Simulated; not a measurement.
# SrSi2 (I4_1/amd): convergence with wavefunction cutoff

Aim: find how far wavefunction cutoff must go before the results for SrSi2 settle, at r2SCAN. This setting moves, with any that are tied to it; all else stays.

Program: an electronic-structure code. These are calculated values, not measurements. Logs are shortened: lines on timing, memory, paths and dates and some standing lists are left out, and cuts for length are marked.

### Step 1. Starting point

Symmetry: I4_1/amd, No. 141, tetragonal system. Conventional cell: a = 4.429 Å, b = 4.429 Å, c = 13.842 Å, α = 90.00°, β = 90.00°, γ = 90.00°. Around Sr (site symmetry -4m2) lie 12 Si at 3.19 to 3.34 Å. Si (site symmetry 2mm) has 3 Si at 2.32 to 2.49 Å as nearest neighbours.

### Step 2. With wavefunction cutoff 200 eV

File input.yaml:

```yaml
crystal:
  lattice:
    - [-2.2145, 2.2145, 6.921]
    - [2.2145, -2.2145, 6.921]
    - [2.2145, 2.2145, -6.921]
  atoms:
    - { symbol: Sr, position: [0.0, 0.0, 0.0] }
    - { symbol: Sr, position: [0.75, 0.25, 0.5] }
    - { symbol: Si, position: [0.58397, 0.58397, 0.0] }
    - { symbol: Si, position: [0.33397, 0.83397, 0.5] }
    - { symbol: Si, position: [0.16603, 0.66603, 0.5] }
    - { symbol: Si, position: [0.41603, 0.41603, 0.0] }
hamiltonian:
  xc: r2scan
  pseudopotentials: { kind: paw }
kpoints:
  mp_grid: { grid: [7, 7, 7] }
scf:
  occupations: { method: methfessel_paxton, width: 0.05 }
output:
  forces: true
  stress: true
  eigenvalues: true
basis:
  ecutwfc: "200 eV"
```

Potentials or basis: built-in PAW.

Started as:

```bash
$ dft run input.yaml --threads 2 --pin off --max-ram 5632MiB --backend cpu --events-out ev --progress --plain --runs-dir out
```

Run time: 2.3 s. Hardware: 2 threads of Arm Neoverse V2, shared host; peak memory 0.4 GiB.

Results:

- Free energy: -9667.4485 eV
- Pressure: 1.3 GPa
- Largest force: 0.044 eV/Å
- Band gap on the k mesh: none (metal or under the smearing width)

### Step 3. With wavefunction cutoff 250 eV

Edit input.yaml of step 2 so:

```diff
@@ -24,2 +24,2 @@
 basis:
-  ecutwfc: "200 eV"
+  ecutwfc: "250 eV"
```

Potentials or basis: built-in PAW.

Started as:

```bash
$ dft run input.yaml --threads 2 --pin off --max-ram 5632MiB --backend cpu --events-out ev --progress --plain --runs-dir out
```

Wall time 3 s (2 threads of Arm Neoverse V2, shared host); peak memory 0.43 GiB.

Results:

| Property | Result |
| --- | --- |
| Free energy | -9668.5950 eV |
| Pressure | 0.5 GPa |
| Largest force | 0.065 eV/Å |
| Band gap on the k mesh | none (metal or under the smearing width) |

### Step 4. With wavefunction cutoff 300 eV

Edit input.yaml of step 3 so:

```diff
@@ -24,2 +24,2 @@
 basis:
-  ecutwfc: "250 eV"
+  ecutwfc: "300 eV"
```

Started as:

```bash
$ dft run input.yaml --threads 2 --pin off --max-ram 5632MiB --backend cpu --events-out ev --progress --plain --runs-dir out
```

It took 3.8 s on 2 threads of Arm Neoverse V2, shared host; peak memory 0.49 GiB.

What came out:

```yaml
Free_energy: -9668.8642 eV
Pressure: 0.4 GPa
Largest_force: 0.100 eV/Å
Band_gap_on_the_k_mesh: none (metal or under the smearing width)
```

### Step 5. With wavefunction cutoff 350 eV

Edit input.yaml of step 4 so:

```diff
@@ -24,2 +24,2 @@
 basis:
-  ecutwfc: "300 eV"
+  ecutwfc: "350 eV"
```

Started as:

```bash
$ dft run input.yaml --threads 2 --pin off --max-ram 5632MiB --backend cpu --events-out ev --progress --plain --runs-dir out
```

Run time: 5.6 s. Hardware: 2 threads of Arm Neoverse V2, shared host; peak memory 0.56 GiB.

What came out:

| Property | Result |
| --- | --- |
| Free energy | -9668.9467 eV |
| Pressure | 0.3 GPa |
| Largest force | 0.100 eV/Å |
| Band gap on the k mesh | none (metal or under the smearing width) |

### Step 6. With wavefunction cutoff 400 eV

Edit input.yaml of step 5 so:

```diff
@@ -24,2 +24,2 @@
 basis:
-  ecutwfc: "350 eV"
+  ecutwfc: "400 eV"
```

Potentials or basis: built-in PAW.

Started as:

```bash
$ dft run input.yaml --threads 2 --pin off --max-ram 5632MiB --backend cpu --events-out ev --progress --plain --runs-dir out
```

Wall time 6 s (2 threads of Arm Neoverse V2, shared host); peak memory 0.57 GiB.

The run converged. Its results:

* Free energy: -9668.9687 eV
* Pressure: 0.3 GPa
* Largest force: 0.098 eV/Å
* Band gap on the k mesh: none (metal or under the smearing width)

### Step 7. With wavefunction cutoff 450 eV

Edit input.yaml of step 6 so:

```diff
@@ -24,2 +24,2 @@
 basis:
-  ecutwfc: "400 eV"
+  ecutwfc: "450 eV"
```

Started as:

```bash
$ dft run input.yaml --threads 2 --pin off --max-ram 5632MiB --backend cpu --events-out ev --progress --plain --runs-dir out
```

Wall time 6.6 s (2 threads of Arm Neoverse V2, shared host); peak memory 0.63 GiB.

It converged, with:

```yaml
Free_energy: -9668.9731 eV
Pressure: 0.3 GPa
Largest_force: 0.098 eV/Å
Band_gap_on_the_k_mesh: none (metal or under the smearing width)
```

### Step 8. With wavefunction cutoff 500 eV

Edit input.yaml of step 7 so:

```diff
@@ -24,2 +24,2 @@
 basis:
-  ecutwfc: "450 eV"
+  ecutwfc: "500 eV"
```

Started as:

```bash
$ dft run input.yaml --threads 2 --pin off --max-ram 5632MiB --backend cpu --events-out ev --progress --plain --runs-dir out
```

Wall time 7.2 s (2 threads of Arm Neoverse V2, shared host); peak memory 0.75 GiB.

The run converged. Its results:

- Free energy: -9668.9744 eV
- Pressure: 0.3 GPa
- Largest force: 0.098 eV/Å
- Band gap on the k mesh: none (metal or under the smearing width)

### Step 9. With wavefunction cutoff 600 eV

Edit input.yaml of step 8 so:

```diff
@@ -24,2 +24,2 @@
 basis:
-  ecutwfc: "500 eV"
+  ecutwfc: "600 eV"
```

Potentials or basis: built-in PAW.

Started as:

```bash
$ dft run input.yaml --threads 2 --pin off --max-ram 5632MiB --backend cpu --events-out ev --progress --plain --runs-dir out
```

It took 9.6 s on 2 threads of Arm Neoverse V2, shared host; peak memory 0.8 GiB.

Results (log left out):

```
Free energy            : -9668.9775 eV
Pressure               : 0.3 GPa
Largest force          : 0.098 eV/Å
Band gap on the k mesh : none (metal or under the smearing width)
```

### Step 10. With wavefunction cutoff 800 eV

Edit input.yaml of step 9 so:

```diff
@@ -24,2 +24,2 @@
 basis:
-  ecutwfc: "600 eV"
+  ecutwfc: "800 eV"
```

Potentials or basis: built-in PAW.

Started as:

```bash
$ dft run input.yaml --threads 2 --pin off --max-ram 5632MiB --backend cpu --events-out ev --progress --plain --runs-dir out
```

The log of the run:

```text
Warning: RAYON_NUM_THREADS=2 ignored (pool sized by the plan → 2); use --threads N
basis.fft_grid_basis auto: the FFT boxes are laid along the combinations [[1, 0, 1], [0, 1, 1], [0, 0, 1]] of the cell's own vectors, 4.429, 4.429 and 7.597 Å long. The dense box has 45×45×72 points. Along the cell's own vectors, as sized, it would have 72×72×72, 2.56 times as many. Of the 16 symmetry operations that the crystal satisfies within crystal.symmetry.tolerance (time reversal apart; of a slab, those that keep its plane) the dense box along the cell's own vectors carries 16, and the one as laid loses 14 of those. basis.fft_grid_basis: typed keeps the cell's own vectors: state it where this run's energies or levels are differenced outside the engine with another run's, or held beside a run that keeps those vectors.
Engine: dft, aarch64-unknown-linux-gnu
Pseudopotentials: kind: paw
Pseudopotential: Sr, paw, valence charge 10, recommended cutoff 500 eV (meta_gga), Sr.paw
Pseudopotential: Si, paw, valence charge 4, recommended cutoff 500 eV (meta_gga), Si.paw
Functional definition: r2SCAN
  parameter k0 = 0.174
  parameter k1 = 0.065
  parameter a1 = 4.9479
  exchange = r2scan_x(k0 = k0, k1 = k1, a1 = a1)
  correlation = r2scan_c
Crystal: 6 atoms, lattice volume = 135.763 Å³
Basis set: ecut = 800 eV, 6991 PW (Γ), FFT grids on a1+a3, a2+a3, a3, exchange–correlation on 180×180×288 points (64 copies of the dense FFT grid, shifted against one another)
Bands: 24, of which v1, the nominal top of the filled ones, is band 18 counted from 1 (17 counted from 0)
Symmetry: 16 space group operations
Space group: I41/amd (ITA 141), of the structure as read, at distance tolerance 5.1e-5 Å
k-points: 40 of 343
Non-local potential: Sr, projectors of the file, l = 0: 3, l = 1: 2, l = 2: 2
Non-local potential: Si, projectors of the file, l = 0: 2, l = 1: 2, l = 2: 2
PAW form: soft (Blöchl's): semilocal exchange-correlation on the pseudo side does not see the compensation charge
PAW frozen core: Sr, regenerated for the run's functional (the file was generated under x = pbe(κ = 0.804, μ = 0.2195149727645171), c = pbe(β = 0.06672455060314922))
PAW frozen core: Si, regenerated for the run's functional (the file was generated under x = pbe(κ = 0.804, μ = 0.2195149727645171), c = pbe(β = 0.06672455060314922))
PAW one-centre angular grid: Sr, 302 points (default); XC on 160 Gauss nodes
PAW one-centre angular grid: Si, 302 points (default); XC on 160 Gauss nodes
Initial density: superposition of atomic densities (neutral atoms: chi_scale 0, normalization atom), corrected by the library's trained network
Initial wavefunctions: pseudopotential atomic-orbital guess
Functional: x = r2scan, c = r2scan; τ floored in thin density (d = 2e-4 eV/Å³)
SCF iter   1: F=—  HF=-9668.834297 eV  |F-HF|=—  |Δ(HF+E_count)|=         —  Δρ=4.24e-3  dr2=2.18e-2  dr2_τ=3.13e-2  ethr=1.77e-3  ⟨swp⟩=11.1  Hψ=7018  notcnv=0  defer=1
preconditioner: auto → Resta (q_TF=auto, 2.187 Å⁻¹)  ε∞=3.2  [insulator: Δε(μ)=0.033 eV  Ē_g=12.049 eV  σ=0.050 eV  W_gap=0.52  n_scr=24 (ndim 8)  ℏωp=18.0 eV  f_vac=0.000  D(μ)=2.27/eV (n_scr^D=10)  ε∞_Penn≈3.2]
SCF iter   2: F=—  HF=-9668.979492 eV  |F-HF|=—  |Δ(HF+E_count)|=   1.45e-1  S|Δr|=    0.00e0  Δρ=2.78e-3  dr2=8.51e-3  dr2_τ=1.74e-4  ethr=6.06e-5  ⟨swp⟩=2.0  Hψ=2181  notcnv=0  defer=61
preconditioner: auto → Kerker (q_TF=auto, 2.187 Å⁻¹)  [metal: Δε(μ)=0.026 eV  Ē_g=12.057 eV  σ=0.050 eV  W_gap=0.42  n_scr=24 (ndim 8)  ℏωp=18.0 eV  f_vac=0.000  D(μ)=2.25/eV (n_scr^D=10)]
SCF iter   3: F=—  HF=-9668.980760 eV  |F-HF|=—  |Δ(HF+E_count)|=   1.27e-3  S|Δr|=    0.00e0  Δρ=3.32e-4  dr2=1.91e-4  dr2_τ=6.30e-5  ethr=2.36e-5  ⟨swp⟩=2.8  Hψ=1625  notcnv=0  defer=61
SCF iter   4: F=—  HF=-9668.980866 eV  |F-HF|=—  |Δ(HF+E_count)|=   1.06e-4  S|Δr|=    0.00e0  Δρ=1.17e-4  dr2=2.74e-5  dr2_τ=2.10e-6  ethr=5.30e-7  ⟨swp⟩=2.1  Hψ=1358  notcnv=0  defer=61
SCF iter   5: F=—  HF=-9668.980873 eV  |F-HF|=—  |Δ(HF+E_count)|=   6.50e-6  S|Δr|=    0.00e0  Δρ=2.30e-5  dr2=9.19e-7  dr2_τ=2.46e-8  ethr=7.62e-8  ⟨swp⟩=3.0  Hψ=1618  notcnv=0  defer=61
SCF iter   6: F=-9668.980873 eV  HF=-9668.980873 eV  |F-HF|=1.47e-8  |Δ(HF+E_count)|=   4.39e-7  S|Δr|=    0.00e0  Δρ=4.03e-6  dr2=2.61e-8  dr2_τ=4.76e-9  ethr=2.78e-10  ⟨swp⟩=12.6  Hψ=5959  notcnv=0
SCF 1 converged in 6 iterations: F = -9668.980873 eV  dr2 = 2.61e-8
SCF converged after 6 iterations
Stability not checked: this state was not tested for a lower state beside it, because cold or Methfessel-Paxton smearing, or corrected tetrahedra, fill the levels in a way that the test cannot read (fill_not_monotonic; see scf.lower_state_search)
Free energy (F): -9668.980873 eV
Harris-Foulkes:  -9668.980873 eV  (|F-HF|=1.47e-8)
Internal energy: -9668.980538 eV  (E = F + TS)
E sigma→0 (E₀):  -9668.980789 eV
Entropy (-TS):   -0.000335 eV (-0.056 meV/atom)
Fermi energy:    8.392392 eV
Step filling:    the computed levels leave a gap of 0.0234 eV = 0.5 smearing widths at the electron count; against every level under it full and every level over it empty, smearing changes F+E_penalty+E_count by -0.150 meV and its σ→0 estimate by -0.066 meV
--- Per-component energies (eV) ---
  E_band       = -152.067559
  E_kinetic    = 654.859825
  E_local      = -1332.807347  (includes V_loc(G=0)·N_el)
  E_nonlocal   = 500.726180
  E_hartree    = 323.293189
  E_xc         = -534.385729
  E_vxc        = -555.602035  (∫ρ·V_xc dr)
  E_paw        = -7508.449705  (= ΣΔE_a)
  E_vpaw       = -92.134066  (= ΣTr[D̂ρ^β])
  E_aug_tail   = 0.000002  (compensation charges beyond the density's cutoff)
  E_vtau       = 26.303975  (kinetic-family band-sum trace: ∫τ·v_τ [+ j·A + Jᵃ·Aᵃ] dr)
  E_ewald      = -1771.619149
  E_core_change = -0.597805  (= ΣΔE_core)
  E_smearing   = -0.000335  (= −TS)
  E_closure    = 0.000000  (closes the sum)
  Σ components = -9668.980873   (vs F -9668.980873, Δ=0.00e0)
--- Forces (eV/Å), atoms counted from 1 ---
  atom   1  Sr    -0.00000000    -0.00000000     0.00000000
  atom   2  Sr     0.00000000    -0.00000000     0.00000000
  atom   3  Si     0.00000000     0.00000000    -0.09786436
  atom   4  Si     0.00000000     0.00000000    -0.09786436
  atom   5  Si    -0.00000000    -0.00000000     0.09786436
  atom   6  Si     0.00000000     0.00000000     0.09786436
  max |Σ_I F_I| component: 2.78e-17 eV/Å
--- Stress (GPa, compression-positive) ---
        0.439177       0.000000       0.000000
        0.000000       0.439177      -0.000000
        0.000000       0.000000       0.061847
  P = ⅓ Tr σ = 0.3134 GPa (3.134 kbar)
--- Band table (eV; the first three rows and the last of 40) ---
  k-point 0: bands = ["-27.9303", "-27.9112", "-9.5790", "-9.3861", "-9.3861", "-9.3752", "-9.3752", "-9.2818", "-3.1925", "-0.5697", "0.0843", "4.9493", "4.9493", "6.1155", "6.2231", "6.3340", "6.3340", "7.7645", "9.0791", "9.7263", "10.5552", "10.9461", "10.9461", "11.3660"]
  k-point 1: bands = ["-27.9278", "-27.9107", "-9.5547", "-9.4136", "-9.4134", "-9.4061", "-9.3930", "-9.2817", "-2.9136", "-0.4732", "0.1031", "3.9172", "4.1811", "5.4766", "6.2386", "6.2436", "7.7091", "8.6199", "9.3826", "9.5287", "9.6777", "10.2054", "10.2468", "11.8654"]
  k-point 2: bands = ["-27.9218", "-27.9102", "-9.5127", "-9.4727", "-9.4684", "-9.4434", "-9.4157", "-9.2939", "-2.2879", "-0.2679", "-0.1154", "2.7197", "3.8432", "4.6972", "5.8897", "6.1219", "7.6059", "7.9989", "9.4504", "10.3101", "10.4126", "10.4772", "11.2873", "12.0170"]
  k-point 39: bands = ["-27.9204", "-27.9196", "-9.4787", "-9.4377", "-9.4112", "-9.4034", "-9.3595", "-9.3439", "-2.3160", "-2.2432", "2.5411", "2.9520", "4.4059", "4.8819", "6.3016", "6.6718", "7.0041", "7.9933", "8.5358", "8.7758", "10.8390", "11.0917", "11.8953", "12.1624"]
```

It took 14 s on 2 threads of Arm Neoverse V2, shared host; peak memory 1.2 GiB.

Results:

* Free energy: -9668.9809 eV
* Pressure: 0.3 GPa
* Largest force: 0.098 eV/Å
* Band gap on the k mesh: none (metal or under the smearing width)

### Step 11. The series at a glance

```csv
wavefunction cutoff,"energy less the tightest run, at zero smearing (meV/atom)",pressure (GPa),largest force (eV/Å),SCF cycles,CPU time (s),peak memory (GiB)
200 eV,255.40,1.30,0.044,7,4.4,0.4
250 eV,64.32,0.45,0.065,6,5.8,0.43
300 eV,19.44,0.38,0.100,6,7.3,0.49
350 eV,5.69,0.34,0.100,6,11,0.56
400 eV,2.03,0.32,0.098,6,12,0.57
450 eV,1.30,0.31,0.098,6,13,0.63
500 eV,1.07,0.31,0.098,6,14,0.75
600 eV,0.56,0.31,0.098,6,19,0.8
800 eV,0.00,0.31,0.098,6,28,1.2
```

Against the tightest run, the energy stays within 1 meV/atom from 600 eV on; the pressure stays within 0.1 GPa from 300 eV on; the largest force stays within 0.005 eV/Å from 300 eV on. The tightest run that finished is the yardstick and may itself not be fully converged.

Caveats: the PAW data sets come from PBE, with cores solved anew for the run's functional, which leaves a small shift of forces and pressure.
